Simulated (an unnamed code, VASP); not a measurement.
# Cross-check of GaP between VASP and the unnamed code

Aim: how closely do two programs agree when they are given the same cell, functional and k mesh? The cell is taken from a series of runs on this material, whose earlier steps may have relaxed, scaled, displaced or heated it; both programs get it as it stands.

Method: plane waves, with VASP 6.6.1 beside it; PBEsol and PBE, spin-orbit coupling, in the unnamed code.

**1. Starting point**

The structure is cubic, space group F-43m (No. 216). The conventional cell has a = 5.451 Å, b = 5.451 Å, c = 5.451 Å, α = 90.00°, β = 90.00°, γ = 90.00°. Ga has 4 P at 2.36 Å nearest. Nearest to P lie 4 Ga at 2.36 Å. Farther neighbours are not listed.

As a file:

```cif
data_structure
_symmetry_space_group_name_H-M 'P 1'
_symmetry_Int_Tables_number 1
_cell_length_a 3.8541
_cell_length_b 3.8541
_cell_length_c 3.8541
_cell_angle_alpha 60.000
_cell_angle_beta 60.000
_cell_angle_gamma 60.000
_cell_volume 40.48
loop_
_atom_site_label
_atom_site_type_symbol
_atom_site_fract_x
_atom_site_fract_y
_atom_site_fract_z
_atom_site_occupancy
Ga1 Ga 0.00000 0.00000 0.00000 1
P2 P 0.75000 0.75000 0.75000 1
```

**2. The unnamed code: single point, PBEsol**

The unnamed code runs on its default PAW (the set named soft_2) files.

A single point takes one fixed geometry, so differences don't come from the geometry; what else differs is listed under the comparison.

Contents of input.yaml:

```yaml
crystal:
  lattice:
    - [0.0, 2.72525, 2.72525]
    - [2.72525, 0.0, 2.72525]
    - [2.72525, 2.72525, 0.0]
  atoms:
    - { symbol: Ga, position: [0.0, 0.0, 0.0] }
    - { symbol: P, position: [0.75, 0.75, 0.75] }
kpoints:
  mp_grid: { grid: [7, 7, 7] }
scf:
  occupations: { method: fixed }
hamiltonian:
  xc: pbesol
  pseudopotentials: { kind: paw }
output:
  optics:
    e_range: [0, 20]
    de: 0.05
    sigma: 0.1
    nscf_kmesh: { grid: [10, 10, 10] }
    bands: { spectra_wanted_up_to: 20 }
```

Started as:

```bash
$ dft run input.yaml --threads 4 --pin off --max-ram 8192MiB --backend cpu --events-out ev --progress --plain --runs-dir out
```

Numbers of over 12 decimals in the logs are rounded to 6 here.

The program printed:

```text
Engine: dft, aarch64-unknown-linux-gnu
Pseudopotentials: kind: paw
Pseudopotential: Ga, paw, valence charge 13, recommended cutoff 420 eV (normal), Ga.paw
Pseudopotential: P, paw, valence charge 5, recommended cutoff 420 eV (normal), P.paw
Functional definition: PBEsol
  exchange = pbesol_x
  correlation = pbesol_c
Crystal: 2 atoms, lattice volume = 40.481 Å³
Basis set: ecut = 420 eV, 749 PW (Γ)
Bands: 13, of which v1, the nominal top of the filled ones, is band 9 counted from 1 (8 counted from 0)
Symmetry: 24 space group operations
Space group: F-43m (ITA 216), of the structure as read, at distance tolerance 3.4e-5 Å
k-points: 20 of 343 (time reversal used)
Non-local potential: Ga, projectors of the file, l = 0: 2, l = 1: 2, l = 2: 3, l = 3: 1
Non-local potential: P, projectors of the file, l = 0: 2, l = 1: 2, l = 2: 2
PAW form: soft (Blöchl's): semilocal exchange-correlation on the pseudo side does not see the compensation charge
PAW frozen core: Ga, regenerated for the run's functional, and the local potential with it (the file was generated under x = pbe(κ = 0.804, μ = 0.219515), c = pbe(β = 0.066725))
PAW frozen core: P, regenerated for the run's functional, and the local potential with it (the file was generated under x = pbe(κ = 0.804, μ = 0.219515), c = pbe(β = 0.066725))
PAW one-centre angular grid: Ga, 590 points (default); XC on 64 Gauss nodes
PAW one-centre angular grid: P, 110 points (default); XC on 64 Gauss nodes
Initial density: superposition of atomic densities (neutral atoms: chi_scale 0, normalization atom), corrected by the library's trained network
Initial wavefunctions: pseudopotential atomic-orbital guess
Functional: x = pbesol(κ = 0.804, μ = 0.123457), c = pbesol(β = 0.046)
SCF iter   1: F=—  HF=-4484.055100 eV  |F-HF|=—  |Δ(HF+E_count)|=         —  Δρ=4.34e-3  dr2=1.25e-2  ethr=1.77e-3  ⟨swp⟩=5.0  Hψ=1372  notcnv=0  defer=35
preconditioner: auto → none  [insulator: Δε(μ)=1.405 eV  Ē_g=15.429 eV  n_scr=14 (ndim 8)  ℏωp=24.8 eV  f_vac=0.011  ε∞_Penn≈3.6]
SCF iter   2: F=—  HF=-4484.050455 eV  |F-HF|=—  |Δ(HF+E_count)|=   4.64e-3  Δρ=1.65e-3  dr2=8.97e-4  ethr=6.93e-5  ⟨swp⟩=2.8  Hψ=535  notcnv=0  defer=38
SCF iter   3: F=—  HF=-4484.050308 eV  |F-HF|=—  |Δ(HF+E_count)|=   1.47e-4  Δρ=4.94e-4  dr2=1.11e-4  ethr=4.98e-6  ⟨swp⟩=2.6  Hψ=505  notcnv=0  defer=39
SCF iter   4: F=—  HF=-4484.050282 eV  |F-HF|=—  |Δ(HF+E_count)|=   2.65e-5  Δρ=2.45e-4  dr2=1.69e-5  ethr=6.16e-7  ⟨swp⟩=2.0  Hψ=478  notcnv=0  defer=37
SCF iter   5: F=—  HF=-4484.050289 eV  |F-HF|=—  |Δ(HF+E_count)|=   7.59e-6  Δρ=3.72e-5  dr2=3.04e-7  ethr=9.38e-8  ⟨swp⟩=2.0  Hψ=327  notcnv=0  defer=31
SCF iter   6: F=—  HF=-4484.050293 eV  |F-HF|=—  |Δ(HF+E_count)|=   4.23e-6  Δρ=7.45e-6  dr2=1.22e-8  ethr=1.69e-9  ⟨swp⟩=2.4  Hψ=455  notcnv=0  defer=31
SCF iter   7: F=—  HF=-4484.050293 eV  |F-HF|=—  |Δ(HF+E_count)|=   5.40e-9  Δρ=1.16e-6  dr2=2.74e-10  ethr=6.80e-11  ⟨swp⟩=2.1  Hψ=438  notcnv=0  defer=32
SCF iter   8: F=-4484.050293 eV  HF=-4484.050293 eV  |F-HF|=3.64e-12  |Δ(HF+E_count)|=  1.75e-10  Δρ=1.07e-7  dr2=3.07e-12  ethr=1.00e-12  ⟨swp⟩=5.8  Hψ=1512  notcnv=0
SCF 1 converged in 8 iterations: F = -4484.050293 eV  dr2 = 3.07e-12
  greatest PAW one-centre occupation: 0.994 electrons in one spin orbital (limit 2), on the Ga atom at site 0 (counted from 0), in its partial waves of l = 2
NSCF: frozen V_eff on 47 k-points
NSCF: frozen V_eff on 1 k-points
[...]
output.optics: what the bands over the 30 summed would add to eps1, eps2 and the energy-loss function is held between a lower and an upper bound (7 Lanczos steps). eps1, eps2 and their loss function (loss_summed_bands) are given on every row as the summed bands alone make them. Along an axis, on a row where the two bounds hold the loss function to about 1 % of the greater of itself and 0.5 % of |1/eps|, its cell (loss_completed) is given, with the completed eps1 and eps2 that it is formed of (a cell that is left empty reads nan in the table and null in the record). The two bounds hold it so along every axis on all 401 rows up to 20.000 eV. [rest of the remark cut]
SCF converged after 8 iterations
Free energy (F): -4484.050293 eV
Harris-Foulkes:  -4484.050293 eV  (|F-HF|=3.64e-12)
Internal energy: -4484.050293 eV  (E = F + TS)
E sigma→0 (E₀):  -4484.050293 eV
Fermi energy:    6.997130 eV
--- Per-component energies (eV) ---
  E_band       = -60.300846
  E_kinetic    = 186.103679
  E_local      = -2201.792577  (includes V_loc(G=0)·N_el)
  E_nonlocal   = 460.105913
  E_hartree    = 1016.617063
  E_xc         = -129.647726
  E_vxc        = -118.981857  (∫ρ·V_xc dr)
  E_paw        = -2503.700669  (= ΣΔE_a)
  E_vpaw       = -418.969957  (= ΣTr[D̂ρ^β])
  E_aug_tail   = -0.000107  (compensation charges beyond the density's cutoff)
  E_ewald      = -1312.644944
  E_core_change = 0.909074  (= ΣΔE_core)
  E_smearing   = -0.000000  (= −TS)
  E_closure    = -0.000000  (closes the sum)
  Σ components = -4484.050293   (vs F -4484.050293, Δ=0.00e0)
--- Band table (eV; the first three rows and the last of 20) ---
  k-point 0: bands = [... 5 lower, -5.5235, 6.9971, 6.9971, 6.9971, 8.7403, 10.8135, 10.8135, 10.8135]
  k-point 1: bands = [... 5 lower, -5.2589, 5.0178, 6.7040, 6.7040, 9.3722, 11.2519, 11.2519, 11.6050]
  k-point 2: bands = [... 5 lower, -4.5242, 2.4823, 6.2120, 6.2120, 8.9476, 11.7260, 11.7260, 13.8081]
  k-point 19: bands = [... 5 lower, -2.5432, 0.4652, 3.0572, 4.1586, 10.4390, 12.2410, 13.2600, 13.9356]
```

The job ended after 6.7 s (4 threads of Arm Neoverse V2, shared host; peak memory 0.57 GiB).

In the SCF lines HF is the Harris–Foulkes energy and dr2 the Hartree energy of the density residual, in eV; the loop may stop once dr2 is under the threshold and the program's other checks hold. Hψ counts applications of the Hamiltonian.

**3. VASP: single point, PBEsol**

The same cell, functional and mesh now go to VASP, with its own data sets.

Lines of VASP's logs that name or quote its potential files are left out.

Contents of INCAR:

```
SYSTEM = GaP
PREC = Accurate
ENCUT = 400
EDIFF = 1E-06
NELM = 120
ISMEAR = 0
SIGMA = 0.01
LREAL = .FALSE.
ALGO = Normal
GGA = PS
NBANDS = 15
LORBIT = 11
LWAVE = .FALSE.
LCHARG = .FALSE.
ISIF = 2
LASPH = .TRUE.
GGA_COMPAT = .FALSE.
EFERMI = MIDGAP
```

Contents of POSCAR:

```
GaP
1.0
    0.0000000000      2.7252500000      2.7252500000
    2.7252500000      0.0000000000      2.7252500000
    2.7252500000      2.7252500000      0.0000000000
Ga P
1 1
Direct
    0.0000000000      0.0000000000      0.0000000000
    0.7500000000      0.7500000000      0.7500000000
```

Contents of KPOINTS:

```
Automatic mesh
0
Gamma
7 7 7
0 0 0
```

The projector-augmented-wave data sets are Ga_d and P (PBE family, release 64).

Started as:

```bash
$ mpirun -np 1 vasp_std
```

The program printed:

```text
[banner, memory and clock lines left out]
running    1 mpi-ranks, on    1 nodes
 distrk:  each k-point on    1 cores,    1 groups
 distr:  one band on    1 cores,    1 groups

 POSCAR found type information on POSCAR GaP
 POSCAR found :  2 types and       2 ions
|                                                                             |
|               ----> ADVICE to this user running VASP <----                  |
|                                                                             |
|     You enforced a specific xc type in the INCAR file but a different       |
|     [... a line on the potential file left out ...]
|     I HOPE YOU KNOW WHAT YOU ARE DOING!                                     |
|                                                                             |

 LDA part: xc-table for (Slater+PW92), standard interpolation
 POSCAR, INCAR and KPOINTS ok, starting setup
 FFT: planning ... GRIDC
 FFT: planning ... GRID_SOFT
 FFT: planning ... GRID
 WAVECAR not read
 entering main loop
       N       E                     dE             d eps       ncg     rms          rms(c)
DAV:   1     0.716515548395E+02    0.71652E+02   -0.78751E+03   616   0.146E+03
DAV:   2    -0.454119368223E+01   -0.76193E+02   -0.72814E+02   677   0.282E+02
DAV:   3    -0.101050980262E+02   -0.55639E+01   -0.55387E+01   733   0.632E+01
DAV:   4    -0.101990410135E+02   -0.93943E-01   -0.93921E-01   700   0.890E+00
DAV:   5    -0.102010259139E+02   -0.19849E-02   -0.19846E-02   796   0.114E+00    0.412E+00
DAV:   6    -0.995601048611E+01    0.24502E+00   -0.37143E-01   914   0.120E+01    0.261E+00
DAV:   7    -0.991783897522E+01    0.38172E-01   -0.82755E-02   764   0.230E+00    0.982E-01
DAV:   8    -0.991511048650E+01    0.27285E-02   -0.12535E-02   740   0.135E+00    0.172E-01
DAV:   9    -0.991527138927E+01   -0.16090E-03   -0.10186E-03   904   0.436E-01    0.616E-02
DAV:  10    -0.991529520212E+01   -0.23813E-04   -0.55583E-05   904   0.819E-02    0.250E-02
DAV:  11    -0.991532208737E+01   -0.26885E-04   -0.27230E-05   677   0.523E-02    0.521E-03
DAV:  12    -0.991532207114E+01    0.16229E-07   -0.92369E-07   573   0.117E-02
   1 F= -.99153221E+01 E0= -.99153221E+01  d E =0.000000E+00
```

Hardware: 1 MPI rank of Intel Xeon at 2.80GHz (Skylake/Cascade Lake), shared host.

OUTCAR, selected parts (step 3):

```text
ion  position               nearest neighbor table
   1  0.000  0.000  0.000-   2 2.36   2 2.36   2 2.36   2 2.36
   2  0.750  0.750  0.750-   1 2.36   1 2.36   1 2.36   1 2.36

  LATTYP: Found a face centered cubic cell.
 ALAT       =     5.4505000000

 Subroutine GETGRP returns: Found 24 space group operations
 (whereof 24 operations were pure point group operations)

The static configuration has the point symmetry T_d .

 Found     20 irreducible k-points:

   k-points           NKPTS =     20   k-points in BZ     NKDIM =     20   number of bands    NBANDS=     15

   dimension x,y,z NGX =    28 NGY =   28 NGZ =   28
   dimension x,y,z NGXF=    56 NGYF=   56 NGZF=   56

   ENCUT  =  400.0 eV  29.40 Ry    5.42 a.u.   6.29  6.29  6.29*2*pi/ulx,y,z

   NELECT =      18.0000    total number of electrons

 k-points in reciprocal lattice and weights: Automatic mesh
   0.00000000  0.00000000  0.00000000       0.003
   0.14285714  0.00000000  0.00000000       0.023
   0.28571429  0.00000000  0.00000000       0.023
   0.42857143  0.00000000  0.00000000       0.023
   0.14285714  0.14285714  0.00000000       0.017
   0.28571429  0.14285714  0.00000000       0.070
   0.42857143  0.14285714  0.00000000       0.070
  -0.42857143  0.14285714  0.00000000       0.070
  -0.28571429  0.14285714  0.00000000       0.070
[...]
-0.42857143  0.42857143  0.14285714       0.070
  -0.28571429  0.42857143  0.14285714       0.070

 average (electrostatic) potential at core
       1 -65.1950       2 -83.3926

 E-fermi :   5.3027

 k-point     1 :       0.0000    0.0000    0.0000
  band No.  band energies     occupation
    ...
      5      -9.8704      2.00000
      6      -7.9542      2.00000
      7       4.5704      2.00000
      8       4.5704      2.00000
      9       4.5704      2.00000
     10       6.3197      0.00000
     11       8.3955      0.00000
     12       8.3955      0.00000
     13       8.3955      0.00000
     14      13.1345      0.00000
    ...

 k-point     2 :       0.1429    0.0000    0.0000
  band No.  band energies     occupation
    ...
      5      -9.8705      2.00000
      6      -7.6891      2.00000
      7       2.5909      2.00000
      8       4.2771      2.00000
      9       4.2771      2.00000
     10       6.9502      0.00000
     11       8.8353      0.00000
     12       8.8353      0.00000
     13       9.1877      0.00000
     14      13.5837      0.00000
    ...

 k-point     3 :       0.2857    0.0000    0.0000
  band No.  band energies     occupation
    ...
      5      -9.8686      2.00000
      6      -6.9532      2.00000
      7       0.0541      2.00000
      8       3.7848      2.00000
      9       3.7848      2.00000
     10       6.5241      0.00000
     11       9.3117      0.00000
     12       9.3117      0.00000
     13      11.3925      0.00000
     14      13.7002      0.00000
    ...

  Total       -0.2119110     -0.2119110     -0.2119110      0.0000000      0.0000000      0.0000000
  in kB       -8.3871613     -8.3871613     -8.3871613      0.0000000      0.0000000      0.0000000
  external PRESSURE =      -8.3871613 kB  Pullay stress =       0.0000000 kB

  energy-cutoff  :      400.00
  volume of cell :       40.48
      direct lattice vectors                 reciprocal lattice vectors
     0.000000000  2.725250000  2.725250000    -0.183469406  0.183469406  0.183469406
     2.725250000  0.000000000  2.725250000     0.183469406 -0.183469406  0.183469406
     2.725250000  2.725250000  0.000000000     0.183469406  0.183469406 -0.183469406

 POSITION                                       TOTAL-FORCE (eV/Angst)
 -----------------------------------------------------------------------------------
      0.00000      0.00000      0.00000        -0.000000      0.000000     -0.000000
      4.08788      4.08788      4.08788         0.000000      0.000000      0.000000
 -----------------------------------------------------------------------------------
    total drift:                               -0.000001     -0.000001     -0.000001

  FREE ENERGIE OF THE ION-ELECTRON SYSTEM (eV)
  ---------------------------------------------------
  free  energy   TOTEN  =        -9.9153220711 eV

  energy  without entropy=       -9.9153220711  energy(sigma->0) =       -9.91532207

 total charge
# of ion       s       p       d       tot
------------------------------------------
    1        0.864   0.854  10.012  11.730
    2        1.017   1.508   0.000   2.526
--------------------------------------------------
tot          1.881   2.362  10.012  14.255

[... 3 further parts left out ...]
```

The run ends at a pressure of -0.84 GPa.

**4. Side by side**

Known differences besides the potentials themselves: fixed occupations in the unnamed code, narrow Gaussian smearing in VASP; the cutoff is 420 eV in the unnamed code and 400 eV in VASP; the unnamed code makes its cores anew for this functional, VASP keeps those of its PBE data sets. Total energies have different zeros and are not compared.

Compared:

```
              quantity  unnamed  VASP  difference
gap on the k mesh (eV)   1.463  1.465      -0.002
```

A gap on the mesh is an upper bound, since the band edges may lie between its points.

(Part 1 of 2 ends here.)

[Lines on the potential files, build, host, timing and source positions are cut from VASP's logs without a mark.]

[Logs are printed without paths, hosts, clocks, repeated set-up lines and the standing remarks that a program may print on its own settings, such as how far it seeks lower states.]

[Hosts, paths, dates, database ids (printed as entryN), source tags and the programs' standing remarks are cut or masked in the printed files.]

[VASP runs that did not converge can be left out without a line of their own.]
